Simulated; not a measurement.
Input and command of a plane-wave DFT calculation:

```yaml
crystal:
  lattice:
    - [4.953, 0.0, 0.0]
    - [-2.4765, 4.2894238249, 0.0]
    - [0.0, 0.0, 9.146]
  atoms:
    - { symbol: Ba, position: [0.3333333333, 0.6666666667, 0.25] }
    - { symbol: Ba, position: [0.6666666667, 0.3333333333, 0.75] }
    - { symbol: Ag, position: [0.0, 0.0, 0.0] }
    - { symbol: Ag, position: [0.0, 0.0, 0.5] }
    - { symbol: Bi, position: [0.3333333333, 0.6666666667, 0.75] }
    - { symbol: Bi, position: [0.6666666667, 0.3333333333, 0.25] }
basis:
  ecutwfc: 420
kpoints:
  mp_grid: { grid: [6, 6, 2] }
hamiltonian:
  xc: pbe
scf:
  occupations: { method: gaussian, width: 0.1 }
output:
  forces: true
  stress: true
  eigenvalues: true
```

```bash
dft run input.yaml --threads 1 --pin off --max-ram 2560MiB --backend cpu --events-out ev --progress --plain --runs-dir out
```

Processor: Arm Neoverse V2, 1 thread, on a host shared with other jobs.

Problem. Estimate time, memory and problem size.

Solution. About 7 s on 1 thread of Arm Neoverse V2 (shared host), peak memory 0.49 GiB. It solves 53 bands at 14 k points (the mesh reduced by the symmetry that the task leaves, which can be less than the crystal's) with about 3829 plane waves, in 8 SCF iterations.
